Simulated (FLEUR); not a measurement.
# MnAu (Pm-3m) in FLEUR: convergence with Kmax

Aim: find how far Kmax must go before the results for MnAu settle, at PBEsol. This setting moves, with any that are tied to it; all else stays.

Everything below comes from runs of FLEUR MaX-R8.1 (later development tree). Logs are shortened: lines on timing, memory, paths and dates and some standing lists are left out, and cuts for length are marked.

## (1) The structure

Symmetry: Pm-3m, No. 221, cubic system. The conventional cell has a = 3.208 Å, b = 3.208 Å, c = 3.208 Å, α = 90.00°, β = 90.00°, γ = 90.00°. Around Au (site symmetry m-3m) lie 8 Mn at 2.78 Å. Around Mn (site symmetry m-3m) lie 8 Au at 2.78 Å.

The cell comes from a database or a generator and needn't be the stable form of this composition.

## (2) With Kmax 2.6

inp.xml reads:

```xml
<?xml version="1.0" encoding="UTF-8" standalone="no"?>
<fleurInput fleurInputVersion="0.39">
   <comment>
      MnAu                                                                                                
   </comment>
   <calculationSetup>
      <cutoffs Kmax="2.6" Gmax="16.5" GmaxXC="16.5" numbands="0"/>
      <scfLoop itmax="60" minDistance="0.00001" maxIterBroyd="15" imix="Anderson" alpha="0.05" precondParam="0.0" spinf="2.0" sdNocoIR="T"/>
      <coreElectrons ctail="T" frcor="F" kcrel="0" coretail_lmax="0"/>
      <xcFunctional name="PBEs" relativisticCorrections="F"/>
      <magnetism jspins="2"/>
      <soc l_soc="F" theta="0.0" phi="0.0" spav="F"/>
      <expertModes spex="0" secvar="F"/>
      <geometryOptimization l_f="T" forcealpha="1.0" forcemix="BFGS" epsdisp="0.0005" epsforce="0.0002"/>
      <ldaU l_linMix="F" mixParam="0.05" spinf="1.0"/>
   </calculationSetup>
   <cell>
      <bzIntegration valenceElectrons="34.0" mode="hist" fermiSmearingEnergy="0.00183747">
         <kPointListSelection listName="default-1"/>
         <!-- k-points included here -->
         <xi:include xmlns:xi="http://www.w3.org/2001/XInclude" href="kpts.xml"> </xi:include>
      </bzIntegration>
      <!-- symmetry operations included here -->
      <xi:include xmlns:xi="http://www.w3.org/2001/XInclude" href="sym.xml"> </xi:include>
      <bulkLattice scale="1.0">
         <bravaisMatrix>
            <row-1>    6.0617842262754751     0.0000000000000000     0.0000000000000000</row-1>
            <row-2>    0.0000000000000000     6.0617842262754751     0.0000000000000000</row-2>
            <row-3>    0.0000000000000000     0.0000000000000000     6.0617842262754751</row-3>
         </bravaisMatrix>
      </bulkLattice>
   </cell>
   <atomSpecies>
      <species name="Gold (Au)" element="Au" atomicNumber="79">
         <mtSphere radius="2.41" gridPoints="803" logIncrement="0.017"/>
         <atomicCutoffs lmax="10" lnonsphr="10"/>
         <electronConfig flipSpins="F">
            <coreConfig>(1s1/2) (2s1/2) (2p1/2) (2p3/2) (3s1/2) (3p1/2) (3p3/2) (4s1/2) (3d3/2) (3d5/2) (4p1/2) (4p3/2) (4d3/2) (4d5/2) (4f5/2) (4f7/2)</coreConfig>
            <valenceConfig>(5s1/2) (5p1/2) (5p3/2) (6s1/2) (5d3/2) (5d5/2)</valenceConfig>
            <stateOccupation state="(6s1/2)" spinUp="0.500000" spinDown="0.500000"/>
         </electronConfig>
         <energyParameters s="6" p="6" d="5" f="5"/>
         <lo type="SCLO" l="0" n="5" eDeriv="0"/>
         <lo type="SCLO" l="1" n="5" eDeriv="0"/>
         <lo type="SCLO" l="1" n="5" eDeriv="1"/>
         <lo type="SCLO" l="2" n="5" eDeriv="2"/>
         <lo type="SCLO" l="3" n="5" eDeriv="2"/>
      </species>
      <species name="Manganese 4.001" element="Mn" atomicNumber="25">
         <mtSphere radius="2.41" gridPoints="803" logIncrement="0.015"/>
         <atomicCutoffs lmax="10" lnonsphr="10"/>
         <electronConfig flipSpins="F">
            <coreConfig>(1s1/2) (2s1/2) (2p1/2) (2p3/2)</coreConfig>
            <valenceConfig>(3s1/2) (3p1/2) (3p3/2) (4s1/2) (3d3/2) (3d5/2)</valenceConfig>
            <stateOccupation state="(3d3/2)" spinUp="1.5005" spinDown="0.4995"/>
            <stateOccupation state="(3d5/2)" spinUp="3.0" spinDown="0.0"/>
         </electronConfig>
         <energyParameters s="4" p="4" d="3" f="4"/>
         <lo type="SCLO" l="0" n="3" eDeriv="0"/>
         <lo type="SCLO" l="1" n="3" eDeriv="0"/>
         <lo type="SCLO" l="1" n="3" eDeriv="1"/>
         <lo type="SCLO" l="2" n="3" eDeriv="2"/>
         <lo type="SCLO" l="3" n="4" eDeriv="2"/>
      </species>
   </atomSpecies>
   <atomGroups>
      <atomGroup species="Gold (Au)">
         <relPos label="                   1">.0000000000 .0000000000 .0000000000</relPos>
         <force calculate="T" relaxXYZ="TTT"/>
      </atomGroup>
      <atomGroup species="Manganese 4.001">
         <relPos label="                   2">1.000/2.000 1.000/2.000 1.000/2.000</relPos>
         <force calculate="T" relaxXYZ="TTT"/>
      </atomGroup>
   </atomGroups>
   <output dos="F" band="F" slice="F">
      <checks vchk="F" cdinf="F"/>
      <bandDOS minEnergy="-.5*Htr" maxEnergy="0.5*Htr" sigma="0.015" storeEVData="T"/>
      <vacuumDOS vacdos="F" integ="F" star="F" nstars="0" locx1="0.0" locy1="0.0" locx2="0.0" locy2="0.0" nstm="0" tworkf="0.0"/>
      <unfoldingBand unfoldBand="F" supercellX="1" supercellY="1" supercellZ="1"/>
      <plotting iplot="0" polar="F">
         <plot TwoD="T" vec1="  1.0  0.0  0.0" vec2="  0.0  1.0  0.0" vec3="  0.0  0.0  1.0" zero="  0.0  0.0  0.0" file="plot"/>
      </plotting>
      <chargeDensitySlicing numkpt="0" minEigenval="0.0" maxEigenval="0.0" nnne="0" pallst="F"/>
      <specialOutput eonly="F"/>
      <moessbauerParams electricFieldGradient="T" isomerShift="T" coreHyperfine="T" valenceHyperfine="T"/>
      <magneticCircularDichroism mcd="F" energyLo="-10.0" energyUp="0.0"/>
   </output>
  <!-- We include the file relax.xml here to enable relaxations (see documentation) -->
  <xi:include xmlns:xi="http://www.w3.org/2001/XInclude" href="relax.xml"> <xi:fallback/> </xi:include>
</fleurInput>
```

crystal.txt reads:

```
MnAu
&input cartesian=F /
3.2077580700  0.0000000000  0.0000000000
0.0000000000  3.2077580700  0.0000000000
0.0000000000  0.0000000000  3.2077580700
1.8897261246
1.0 1.0 1.0

2
79 0.0000000000  0.0000000000  0.0000000000
25 0.5000000000  0.5000000000  0.5000000000 : 4.001

&kpt div1=6 div2=6 div3=6 gamma=T /
```

Potentials or basis: all-electron, FLAPW.

Started as:

```bash
$ inpgen -f crystal.txt -profile fastHighL
$ # inp.xml edited to the form shown
$ fleur_MPI
```

Run time: 70 s. Hardware: 1 thread of Arm Neoverse V2, shared host; peak memory 0.08 GiB.

What came out:

```
Free energy                                           : -549672.1008 eV
Band gap on the k mesh                                : none (metal or under the smearing width)
Net moment                                            : 4.09 μB per cell
Site moments                                          : Au +0.09; Mn +3.87 μB
Valence electrons inside the program's atomic spheres : Au 17.03; Mn 13.58 (radii Au 2.41, Mn 2.41 bohr)
```

## (3) With Kmax 3

Edit inp.xml of step 2 so:

```diff
@@ -6,3 +6,3 @@
    <calculationSetup>
-      <cutoffs Kmax="2.6" Gmax="16.5" GmaxXC="16.5" numbands="0"/>
+      <cutoffs Kmax="3.0" Gmax="16.5" GmaxXC="16.5" numbands="0"/>
       <scfLoop itmax="60" minDistance="0.00001" maxIterBroyd="15" imix="Anderson" alpha="0.05" precondParam="0.0" spinf="2.0" sdNocoIR="T"/>
```

crystal.txt is that of step 2.

Potentials or basis: all-electron, FLAPW.

Started as:

```bash
$ inpgen -f crystal.txt -profile fastHighL
$ # inp.xml edited to the form shown
$ fleur_MPI
```

It took 86 s on 1 thread of Arm Neoverse V2, shared host; peak memory 0.08 GiB.

What came out:

- Free energy: -549674.9457 eV
- Band gap on the k mesh: none (metal or under the smearing width)
- Net moment: 4.07 μB per cell
- Site moments: Au +0.09; Mn +3.88 μB
- Valence electrons inside the program's atomic spheres: Au 17.13; Mn 13.63 (radii Au 2.41, Mn 2.41 bohr)

## (4) With Kmax 3.4

Edit inp.xml of step 3 so:

```diff
@@ -6,3 +6,3 @@
    <calculationSetup>
-      <cutoffs Kmax="3.0" Gmax="16.5" GmaxXC="16.5" numbands="0"/>
+      <cutoffs Kmax="3.4" Gmax="16.5" GmaxXC="16.5" numbands="0"/>
       <scfLoop itmax="60" minDistance="0.00001" maxIterBroyd="15" imix="Anderson" alpha="0.05" precondParam="0.0" spinf="2.0" sdNocoIR="T"/>
```

crystal.txt is that of step 3.

Started as:

```bash
$ inpgen -f crystal.txt -profile fastHighL
$ # inp.xml edited to the form shown
$ fleur_MPI
```

Wall time 78 s (1 thread of Arm Neoverse V2, shared host); peak memory 0.08 GiB.

Results:

| Item | Value |
| --- | --- |
| Free energy | -549675.6668 eV |
| Band gap on the k mesh | none (metal or under the smearing width) |
| Net moment | 4.08 μB per cell |
| Site moments | Au +0.09; Mn +3.90 μB |
| Valence electrons inside the program's atomic spheres | Au 17.16; Mn 13.64 (radii Au 2.41, Mn 2.41 bohr) |

## (5) With Kmax 3.8

Edit inp.xml of step 4 so:

```diff
@@ -6,3 +6,3 @@
    <calculationSetup>
-      <cutoffs Kmax="3.4" Gmax="16.5" GmaxXC="16.5" numbands="0"/>
+      <cutoffs Kmax="3.8" Gmax="16.5" GmaxXC="16.5" numbands="0"/>
       <scfLoop itmax="60" minDistance="0.00001" maxIterBroyd="15" imix="Anderson" alpha="0.05" precondParam="0.0" spinf="2.0" sdNocoIR="T"/>
```

crystal.txt is that of step 4.

Started as:

```bash
$ inpgen -f crystal.txt -profile fastHighL
$ # inp.xml edited to the form shown
$ fleur_MPI
```

It took 89 s on 1 thread of Arm Neoverse V2, shared host; peak memory 0.08 GiB.

What came out:

```yaml
Free_energy: -549675.8376 eV
Band_gap_on_the_k_mesh: none (metal or under the smearing width)
Net_moment: 4.08 μB per cell
Site_moments: Au +0.09; Mn +3.90 μB
Valence_electrons_inside_the_program's_atomic_spheres: Au 17.17; Mn 13.65 (radii Au 2.41, Mn 2.41 bohr)
```

## (6) With Kmax 4.2

Edit inp.xml of step 5 so:

```diff
@@ -6,3 +6,3 @@
    <calculationSetup>
-      <cutoffs Kmax="3.8" Gmax="16.5" GmaxXC="16.5" numbands="0"/>
+      <cutoffs Kmax="4.2" Gmax="16.5" GmaxXC="16.5" numbands="0"/>
       <scfLoop itmax="60" minDistance="0.00001" maxIterBroyd="15" imix="Anderson" alpha="0.05" precondParam="0.0" spinf="2.0" sdNocoIR="T"/>
```

crystal.txt is that of step 5.

Potentials or basis: all-electron, FLAPW.

Started as:

```bash
$ inpgen -f crystal.txt -profile fastHighL
$ # inp.xml edited to the form shown
$ fleur_MPI
```

Run time: 1.7 min. Hardware: 1 thread of Arm Neoverse V2, shared host; peak memory 0.08 GiB.

What came out:

```
Free energy                                           : -549675.8755 eV
Band gap on the k mesh                                : none (metal or under the smearing width)
Net moment                                            : 4.08 μB per cell
Site moments                                          : Au +0.09; Mn +3.90 μB
Valence electrons inside the program's atomic spheres : Au 17.18; Mn 13.65 (radii Au 2.41, Mn 2.41 bohr)
```

## (7) With Kmax 4.6

Edit inp.xml of step 6 so:

```diff
@@ -6,3 +6,3 @@
    <calculationSetup>
-      <cutoffs Kmax="4.2" Gmax="16.5" GmaxXC="16.5" numbands="0"/>
+      <cutoffs Kmax="4.6" Gmax="16.5" GmaxXC="16.5" numbands="0"/>
       <scfLoop itmax="60" minDistance="0.00001" maxIterBroyd="15" imix="Anderson" alpha="0.05" precondParam="0.0" spinf="2.0" sdNocoIR="T"/>
```

crystal.txt is that of step 6.

Started as:

```bash
$ inpgen -f crystal.txt -profile fastHighL
$ # inp.xml edited to the form shown
$ fleur_MPI
```

It took 2.1 min on 1 thread of Arm Neoverse V2, shared host; peak memory 0.08 GiB.

What came out:

```yaml
Free_energy: -549675.8827 eV
Band_gap_on_the_k_mesh: none (metal or under the smearing width)
Net_moment: 4.08 μB per cell
Site_moments: Au +0.09; Mn +3.90 μB
Valence_electrons_inside_the_program's_atomic_spheres: Au 17.18; Mn 13.65 (radii Au 2.41, Mn 2.41 bohr)
```

## (8) With Kmax 5

Edit inp.xml of step 7 so:

```diff
@@ -6,3 +6,3 @@
    <calculationSetup>
-      <cutoffs Kmax="4.6" Gmax="16.5" GmaxXC="16.5" numbands="0"/>
+      <cutoffs Kmax="5.0" Gmax="16.5" GmaxXC="16.5" numbands="0"/>
       <scfLoop itmax="60" minDistance="0.00001" maxIterBroyd="15" imix="Anderson" alpha="0.05" precondParam="0.0" spinf="2.0" sdNocoIR="T"/>
```

crystal.txt is that of step 7.

Started as:

```bash
$ inpgen -f crystal.txt -profile fastHighL
$ # inp.xml edited to the form shown
$ fleur_MPI
```

Run time: 2.6 min. Hardware: 1 thread of Arm Neoverse V2, shared host; peak memory 0.08 GiB.

What came out:

- Free energy: -549675.8841 eV
- Band gap on the k mesh: none (metal or under the smearing width)
- Net moment: 4.08 μB per cell
- Site moments: Au +0.09; Mn +3.90 μB
- Valence electrons inside the program's atomic spheres: Au 17.18; Mn 13.65 (radii Au 2.41, Mn 2.41 bohr)

## (9) With Kmax 5.5

Edit inp.xml of step 8 so:

```diff
@@ -6,3 +6,3 @@
    <calculationSetup>
-      <cutoffs Kmax="5.0" Gmax="16.5" GmaxXC="16.5" numbands="0"/>
+      <cutoffs Kmax="5.5" Gmax="16.5" GmaxXC="16.5" numbands="0"/>
       <scfLoop itmax="60" minDistance="0.00001" maxIterBroyd="15" imix="Anderson" alpha="0.05" precondParam="0.0" spinf="2.0" sdNocoIR="T"/>
```

crystal.txt is that of step 8.

Potentials or basis: all-electron, FLAPW.

Started as:

```bash
$ inpgen -f crystal.txt -profile fastHighL
$ # inp.xml edited to the form shown
$ fleur_MPI
```

Standard output:

```text
Welcome to FLEUR        (www.flapw.de)
      MaX-Release 8.1          (www.max-centre.eu)

 ========== k-point set info ==========
 Selected k-point list: default-1
 k-point list type: mesh
 6 x 6 x 6
 Number of k points: 20

 ------------Calculation Setup---------------------------
 Number of MPI-tasks      :            1
 Number of PE/node        :            1
 Number of OMP-threads    :            1
 Most efficient MPI parallelization for:
           1           2           4           5          10          20
 Additional eigenvalue parallelization possible
 Number of basis functions:          715
 Approximate size of matrices (H+S) per k-point:         0.008 GB
 --------------------------------------------------------
 Iteration:     1   Distance:      21.93430294 me/bohr^3
 Iteration:     2   Distance:      15.27201653 me/bohr^3
 Iteration:     3   Distance:       8.29544316 me/bohr^3
 Iteration:     4   Distance:       5.93795135 me/bohr^3
 Iteration:     5   Distance:       3.68970323 me/bohr^3
 Iteration:     6   Distance:       3.69121657 me/bohr^3
 Iteration:     7   Distance:       1.33232330 me/bohr^3
 Iteration:     8   Distance:       1.41768116 me/bohr^3
 Iteration:     9   Distance:       0.34848785 me/bohr^3
 Iteration:    10   Distance:       0.25864469 me/bohr^3
 Iteration:    11   Distance:       0.09852719 me/bohr^3
 Iteration:    12   Distance:       0.04503432 me/bohr^3
 Iteration:    13   Distance:       0.02816416 me/bohr^3
 Iteration:    14   Distance:       0.01059644 me/bohr^3
 Iteration:    15   Distance:       0.00694117 me/bohr^3
 Iteration:    16   Distance:       0.00673589 me/bohr^3
 Iteration:    17   Distance:       0.00374189 me/bohr^3
 Iteration:    18   Distance:       0.00081582 me/bohr^3
 Iteration:    19   Distance:       0.00037643 me/bohr^3
 Iteration:    20   Distance:       0.00010789 me/bohr^3
 Iteration:    21   Distance:       0.00010643 me/bohr^3
 Iteration:    22   Distance:       0.00002120 me/bohr^3
 Iteration:    23   Distance:       0.00000960 me/bohr^3

 ********************************************************************
 Run finished successfully
 Stop message:
   Structural relaxation: Done
 ********************************************************************
```

It took 3.9 min on 1 thread of Arm Neoverse V2, shared host; peak memory 0.09 GiB.

What came out:

```yaml
Free_energy: -549675.8844 eV
Band_gap_on_the_k_mesh: none (metal or under the smearing width)
Net_moment: 4.08 μB per cell
Site_moments: Au +0.09; Mn +3.90 μB
Valence_electrons_inside_the_program's_atomic_spheres: Au 17.18; Mn 13.65 (radii Au 2.41, Mn 2.41 bohr)
```

## (10) Result

| Kmax | energy less the tightest run, at zero smearing (meV/atom) | largest site moment (μB) | SCF cycles | CPU time (s) | peak memory (GiB) |
| --- | --- | --- | --- | --- | --- |
| 2.6 | 1891.66 | 3.87 | 24 | 70 | 0.08 |
| 3 | 469.49 | 3.88 | 24 | 86 | 0.08 |
| 3.4 | 108.80 | 3.90 | 24 | 78 | 0.08 |
| 3.8 | 23.39 | 3.90 | 24 | 89 | 0.08 |
| 4.2 | 4.46 | 3.90 | 24 | 100 | 0.08 |
| 4.6 | 0.86 | 3.90 | 24 | 130 | 0.08 |
| 5 | 0.16 | 3.90 | 24 | 160 | 0.08 |
| 5.5 | 0.00 | 3.90 | 24 | 230 | 0.09 |

Against the tightest run, the energy stays within 1 meV/atom from 4.6 on; the largest site moment stays within 0.02 μB from 3.4 on. The tightest run that finished is the yardstick and may itself not be fully converged.
